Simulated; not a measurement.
# Ba₈Br₈F₇: nudged elastic band, vacancy jump

These are results of DFT PBEsol, scalar-relativistic, plane waves, PAW, not measurements. Cutoff 420 eV, Γ-centred 4×4×4 k-points, Gaussian smearing of 0.05 eV. Spin–orbit coupling is left out, which matters for the heavy elements here. No spin polarisation.

3 inner image(s), climbing off, force tolerance 0.05 eV/Å, at most 5 iterations, fixed cell. The cell carries a charge of +1 e on a uniform background, with no finite-size correction, so the barrier is rough in so small a cell.

The run took 21 min on 4 threads of Arm Neoverse V2 (shared host), peak memory 6.1 GiB.

Command:
```bash
dft run input.yaml --threads 4 --pin off --max-ram 9216MiB --backend cpu --events-out ev --progress --plain --runs-dir out
```

Input:
```yaml
crystal:
  lattice:
    - [0.0, 8.9149442097, 0.0]
    - [-8.9149442097, 0.0, 0.0]
    - [4.4574721048, -4.4574721048, 7.3885423323]
  atoms:
    - { symbol: Ba, position: [0.0955152637, 0.3464323088, 0.1910305273] }
    - { symbol: Ba, position: [0.601731948, 0.3383189778, 0.2034638961] }
    - { symbol: Ba, position: [0.0955152637, 0.8445982185, 0.1910305273] }
    - { symbol: Ba, position: [0.601731948, 0.8651449183, 0.2034638961] }
    - { symbol: Ba, position: [0.6616810222, 0.398268052, 0.7965361039] }
    - { symbol: Ba, position: [0.1348550817, 0.398268052, 0.7965361039] }
    - { symbol: Ba, position: [0.6535676912, 0.9044847363, 0.8089694727] }
    - { symbol: Ba, position: [0.1554017815, 0.9044847363, 0.8089694727] }
    - { symbol: Br, position: [0.3293344184, 0.5686340427, 0.6586688368] }
    - { symbol: Br, position: [0.8245237836, 0.5757595887, 0.6490475671] }
    - { symbol: Br, position: [0.3293344184, 0.090034794, 0.6586688368] }
    - { symbol: Br, position: [0.8245237836, 0.0732879784, 0.6490475671] }
    - { symbol: Br, position: [0.4242404113, 0.1754762164, 0.3509524329] }
    - { symbol: Br, position: [0.9267120216, 0.1754762164, 0.3509524329] }
    - { symbol: Br, position: [0.4313659573, 0.6706655816, 0.3413311632] }
    - { symbol: Br, position: [0.909965206, 0.6706655816, 0.3413311632] }
    - { symbol: F, position: [-0.0008872329, 0.4991127671, -0.0017744658] }
    - { symbol: F, position: [0.5008872329, 0.0008872329, 0.0017744658] }
    - { symbol: F, position: [0.0, 0.0, 0.0] }
    - { symbol: F, position: [0.2556126967, 0.2556126967, 0.0] }
    - { symbol: F, position: [0.7443873033, 0.2556126967, 0.0] }
    - { symbol: F, position: [0.2556126967, 0.7443873033, 0.0] }
    - { symbol: F, position: [0.7443873033, 0.7443873033, 0.0] }
total_charge: 1
basis:
  ecutwfc: 420
kpoints:
  mp_grid: { grid: [4, 4, 4] }
hamiltonian:
  xc: pbesol
scf:
  occupations: { method: gaussian, width: 0.05 }
output:
  forces: true
neb:
  images: 3
  f_tol: 0.05
  max_iterations: 5
  order_check: false
  final_atoms:
    - { symbol: Ba, position: [0.0883189942, 0.3517319759, 0.2034639518] }
    - { symbol: Ba, position: [0.6151449576, 0.3517319759, 0.2034639518] }
    - { symbol: Ba, position: [0.0964323444, 0.8455152732, 0.1910305463] }
    - { symbol: Ba, position: [0.5945982019, 0.8455152732, 0.1910305463] }
    - { symbol: Ba, position: [0.6544847268, 0.4035676556, 0.8089694537] }
    - { symbol: Ba, position: [0.1482680241, 0.4116810058, 0.7965360482] }
    - { symbol: Ba, position: [0.6544847268, 0.9054017981, 0.8089694537] }
    - { symbol: Ba, position: [0.1482680241, 0.8848550424, 0.7965360482] }
    - { symbol: Br, position: [0.3257595882, 0.5745238683, 0.6490477365] }
    - { symbol: Br, position: [0.8232881484, 0.5745238683, 0.6490477365] }
    - { symbol: Br, position: [0.3186338081, 0.0793341834, 0.6586683668] }
    - { symbol: Br, position: [0.8400345587, 0.0793341834, 0.6586683668] }
    - { symbol: Br, position: [0.4206658166, 0.1813661919, 0.3413316332] }
    - { symbol: Br, position: [0.9254761317, 0.1742404118, 0.3509522635] }
    - { symbol: Br, position: [0.4206658166, 0.6599654413, 0.3413316332] }
    - { symbol: Br, position: [0.9254761317, 0.6767118516, 0.3509522635] }
    - { symbol: F, position: [0.005612871, 0.494387129, 0.0] }
    - { symbol: F, position: [0.494387129, 0.005612871, 0.0] }
    - { symbol: F, position: [0.005612871, 0.005612871, 0.0] }
    - { symbol: F, position: [0.494387129, 0.494387129, 0.0] }
    - { symbol: F, position: [0.7508871302, 0.2508871302, 0.0017742604] }
    - { symbol: F, position: [0.2491128698, 0.7491128698, -0.0017742604] }
    - { symbol: F, position: [0.75, 0.75, 0.0] }
  climbing: false
```

Output (its end):
```
...
    - { symbol: Br, position: [0.32816678710796643, 0.5706638650582483, 0.6534459628495591] }
    - { symbol: Br, position: [0.82357010805243, 0.5880017848446917, 0.6615718783112914] }
    - { symbol: Br, position: [0.3190823037425726, 0.06668617893417705, 0.6357684725512608] }
    - { symbol: Br, position: [0.8327820873640617, 0.07527917718955957, 0.6534459276129497] }
    - { symbol: Br, position: [0.4218332374435441, 0.17933617091992415, 0.34655410051364294] }
    - { symbol: Br, position: [0.9264299291139271, 0.1619982366033001, 0.33842813060354027] }
    - { symbol: Br, position: [0.43091769510253924, 0.6833138410235148, 0.36423153578090406] }
    - { symbol: Br, position: [0.9172178891545077, 0.6747208077446827, 0.3465540144699929] }
    - { symbol: F, position: [-0.0011697695321305948, 0.4914066635125045, -0.005696224822650874] }
    - { symbol: F, position: [0.4971028801046694, 0.00452645960432439, 0.005696214630264822] }
    - { symbol: F, position: [0.010579855464755978, 0.010579839267038673, -2.363737101665267e-8] }
    - { symbol: F, position: [0.374999857202408, 0.37499985643974104, 1.7228738862755855e-8] }
    - { symbol: F, position: [0.7511697632323888, 0.2585933310532827, 0.005696200410162413] }
    - { symbol: F, position: [0.2528971314703546, 0.7454735527209506, -0.005696203878081556] }
    - { symbol: F, position: [0.7394201595414097, 0.7394201861096079, -6.43627490437129e-9] }
```

The calculation finished and met its thresholds.

Final band:

```tsv
image	s (Å)	ΔE (eV)
0	0.000	0.000
1	0.794	0.329
2	1.588	0.637
3	2.382	0.329
4	3.175	0.000
```

Highest image over the start 0.637 eV, over the end 0.637 eV. The order of the saddle wasn't checked, and a path that keeps a symmetry can read too high. Without a climbing image the barrier can read too low.

By iteration:

```csv
iteration,largest band force component (eV/Å),highest image (eV)
1,1.337,1.055
2,0.539,0.853
3,0.080,0.644
4,0.030,0.637
```

Images of the last band (Å, true forces in eV/Å):

```xyz
23
Lattice="0.000 8.915 0.000 -8.915 0.000 0.000 4.457 -4.457 7.389" Properties=species:S:1:pos:R:3:forces:R:3 pbc="T T T" image=0 dE_eV=0.0000
Ba   -2.237    0.000    1.411    0.002    0.000   -0.005
Ba   -2.109    4.457    1.503    0.000    0.000    0.003
Ba   -6.678    0.000    1.411   -0.002    0.000   -0.005
Ba   -6.806    4.457    1.503    0.000    0.000    0.003
Ba    0.000    2.348    5.885    0.000    0.000   -0.003
Ba    0.000   -2.348    5.885    0.000    0.000   -0.003
Ba   -4.457    2.221    5.977    0.000    0.002    0.005
Ba   -4.457   -2.221    5.977    0.000   -0.002    0.005
Br   -2.133    0.000    4.867    0.002    0.000    0.006
Br   -2.240    4.457    4.796    0.002    0.000    0.005
Br    2.133    0.000    4.867   -0.002    0.000    0.006
Br    2.240    4.457    4.796   -0.002    0.000    0.005
Br    0.000    2.218    2.593    0.000    0.002   -0.005
Br    0.000    6.697    2.593    0.000   -0.002   -0.005
Br   -4.457    2.324    2.522    0.000    0.002   -0.006
Br   -4.457    6.591    2.522    0.000   -0.002   -0.006
F    -4.457    0.000   -0.013    0.000    0.000    0.004
F     0.000    4.457    0.013    0.000    0.000   -0.004
F     0.000    0.000    0.000    0.000    0.000    0.000
F    -2.279    2.279    0.000   -0.002    0.002    0.000
F    -2.279    6.636    0.000   -0.002   -0.002    0.000
F    -6.636    2.279    0.000    0.002    0.002    0.000
F    -6.636    6.636    0.000    0.002   -0.002    0.000
23
Lattice="0.000 8.915 0.000 -8.915 0.000 0.000 4.457 -4.457 7.389" Properties=species:S:1:pos:R:3:forces:R:3 pbc="T T T" image=1 dE_eV=0.3294
Ba   -2.281   -0.002    1.431   -0.036    0.092   -0.031
Ba   -2.134    4.517    1.620   -0.023    0.004   -0.027
Ba   -6.659    0.011    1.361   -0.004    0.024   -0.001
Ba   -6.772    4.418    1.506   -0.025    0.017    0.028
Ba    0.039    2.315    5.882   -0.017    0.025   -0.028
Ba   -0.060   -2.323    5.768   -0.004    0.023    0.027
Ba   -4.468    2.202    6.028   -0.024    0.004    0.001
Ba   -4.455   -2.177    5.957   -0.092    0.036    0.031
Br   -2.161    0.002    4.833    0.000    0.016    0.007
Br   -2.277    4.411    4.869   -0.004    0.026    0.000
Br    2.204    0.026    4.732   -0.050    0.017    0.026
Br    2.247    4.493    4.824   -0.012    0.011    0.006
Br   -0.035    2.211    2.565   -0.011    0.012   -0.006
Br    0.046    6.734    2.520   -0.026    0.004    0.000
Br   -4.483    2.253    2.656   -0.017    0.050   -0.026
Br   -4.459    6.619    2.555   -0.016    0.000   -0.007
F    -4.424    0.002   -0.045   -0.030    0.016    0.009
F    -0.002    4.424    0.045   -0.016    0.030   -0.009
F    -0.065    0.065    0.000   -0.003    0.003    0.000
F    -2.785    2.785    0.000    0.434   -0.434    0.000
F    -2.284    6.650    0.029   -0.028   -0.012   -0.022
F    -6.650    2.284   -0.029    0.012    0.028    0.022
F    -6.586    6.586    0.000   -0.008    0.008    0.000
23
Lattice="0.000 8.915 0.000 -8.915 0.000 0.000 4.457 -4.457 7.389" Properties=species:S:1:pos:R:3:forces:R:3 pbc="T T T" image=2 dE_eV=0.6375
Ba   -2.281   -0.055    1.479   -0.022    0.027    0.009
Ba   -2.132    4.554    1.666    0.003    0.003    0.019
Ba   -6.660    0.026    1.355    0.021    0.021   -0.010
Ba   -6.741    4.405    1.479    0.027   -0.022    0.009
Ba    0.052    2.283    5.909    0.022   -0.027   -0.009
Ba   -0.096   -2.325    5.723   -0.003   -0.003   -0.019
Ba   -4.483    2.203    6.034   -0.021   -0.021    0.010
Ba   -4.403   -2.176    5.909   -0.027    0.022   -0.009
Br   -2.175    0.013    4.828    0.011    0.004    0.005
Br   -2.293    4.393    4.888   -0.005   -0.005    0.021
Br    2.239    0.011    4.697   -0.011   -0.011    0.000
Br    2.242    4.511    4.828    0.004    0.011    0.005
Br   -0.054    2.216    2.561   -0.011   -0.004   -0.005
Br    0.064    6.751    2.500    0.005    0.005   -0.021
Br   -4.468    2.218    2.691    0.011    0.011    0.000
Br   -4.470    6.632    2.561   -0.004   -0.011   -0.005
F    -4.406    0.015   -0.042    0.006    0.011    0.018
F    -0.015    4.406    0.042   -0.011   -0.006   -0.018
F    -0.094    0.094    0.000   -0.009    0.009    0.000
F    -3.343    3.343    0.000    0.000    0.000    0.000
F    -2.280    6.671    0.042   -0.006   -0.011   -0.018
F    -6.671    2.280   -0.042    0.011    0.006    0.018
F    -6.592    6.592    0.000    0.009   -0.009    0.000
23
Lattice="0.000 8.915 0.000 -8.915 0.000 0.000 4.457 -4.457 7.389" Properties=species:S:1:pos:R:3:forces:R:3 pbc="T T T" image=3 dE_eV=0.3294
Ba   -2.268   -0.086    1.506    0.017   -0.025    0.028
Ba   -2.169    4.552    1.620    0.004   -0.023   -0.027
Ba   -6.675    0.027    1.361    0.024   -0.004   -0.001
Ba   -6.689    4.406    1.431    0.092   -0.036   -0.031
Ba    0.052    2.231    5.957    0.036   -0.092    0.031
Ba   -0.095   -2.288    5.768    0.023   -0.004    0.027
Ba   -4.484    2.218    6.028    0.004   -0.024    0.001
Ba   -4.371   -2.189    5.882    0.025   -0.017   -0.028
Br   -2.193    0.018    4.824    0.011   -0.012    0.006
Br   -2.275    4.410    4.869    0.026   -0.004    0.000
Br    2.254   -0.024    4.732    0.017   -0.050    0.026
Br    2.231    4.525    4.833    0.016    0.000    0.007
Br   -0.068    2.227    2.555    0.000   -0.016   -0.007
Br    0.048    6.733    2.520    0.004   -0.026    0.000
Br   -4.433    2.203    2.656    0.050   -0.017   -0.026
Br   -4.475    6.651    2.565    0.012   -0.011   -0.006
F    -4.402    0.036   -0.029    0.028    0.012    0.022
F    -0.036    4.402    0.029   -0.012   -0.028   -0.022
F    -0.101    0.101    0.000    0.008   -0.008    0.000
F    -3.901    3.901    0.000   -0.434    0.434    0.000
F    -2.262    6.684    0.045    0.030   -0.016   -0.009
F    -6.684    2.262   -0.045    0.016   -0.030    0.009
F    -6.621    6.621    0.000    0.003   -0.003    0.000
23
Lattice="0.000 8.915 0.000 -8.915 0.000 0.000 4.457 -4.457 7.389" Properties=species:S:1:pos:R:3:forces:R:3 pbc="T T T" image=4 dE_eV=0.0000
Ba   -2.229   -0.120    1.503    0.000    0.000    0.003
Ba   -2.229    4.577    1.503    0.000    0.000    0.003
Ba   -6.686    0.008    1.411    0.000   -0.002   -0.005
Ba   -6.686    4.449    1.411    0.000    0.002   -0.005
Ba    0.008    2.229    5.977   -0.002    0.000    0.005
Ba   -0.120   -2.229    5.885    0.000    0.000   -0.003
Ba   -4.466    2.229    5.977    0.002    0.000    0.005
Ba   -4.338   -2.229    5.885    0.000    0.000   -0.003
Br   -2.229    0.011    4.796    0.000   -0.002    0.005
Br   -2.229    4.446    4.796    0.000    0.002    0.005
Br    2.229   -0.095    4.867    0.000   -0.002    0.006
Br    2.229    4.553    4.867    0.000    0.002    0.006
Br   -0.095    2.229    2.522   -0.002    0.000   -0.006
Br    0.011    6.686    2.593   -0.002    0.000   -0.005
Br   -4.362    2.229    2.522    0.002    0.000   -0.006
Br   -4.468    6.686    2.593    0.002    0.000   -0.005
F    -4.407    0.050    0.000    0.002    0.002    0.000
F    -0.050    4.407    0.000   -0.002   -0.002    0.000
F    -0.050    0.050    0.000   -0.002    0.002    0.000
F    -4.407    4.407    0.000    0.002   -0.002    0.000
F    -2.229    6.686    0.013    0.000    0.000   -0.004
F    -6.686    2.229   -0.013    0.000    0.000    0.004
F    -6.686    6.686    0.000    0.000    0.000    0.000
```